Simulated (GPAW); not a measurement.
Crystal: NbB2.

```xyz
3
Lattice="3.0860 0.0000 0.0000 -1.5430 2.6726 0.0000 0.0000 0.0000 3.3060" Properties=species:S:1:pos:R:3 pbc="T T T"
Nb    0.0000    0.0000    0.0000
B     1.5430    0.8909    1.6530
B     0.0000    1.7817    1.6530
```

Base run:

* Program: GPAW 26.7.0
* Functional: BLYP
* Potentials or basis: PAW data sets generated in the run's folder for this functional
* Cutoff: 800 eV
* Basis: pw
* k mesh: 10 × 10 × 8
* Occupations: fermi-dirac, width 0.05 eV
* Spin: no spin polarisation

Its results: pressure 13.2 GPa.

**Question.** The run is repeated on the same cell with these changes: functional from BLYP to LDA. What comes out?

**Answer.** Pressure -6.7 GPa.

LDA binds more tightly than BLYP, so the same cell stands under less pressure.

Not every run made on this cell is shown here.

Timing: of two timed runs behind this (inputs of 3 atoms), the shorter took 84 s of wall time and the longer 88 s, on one thread of Arm Neoverse V1 or Intel Xeon Platinum 8259CL (Skylake/Cascade Lake). The hosts were shared with other jobs.
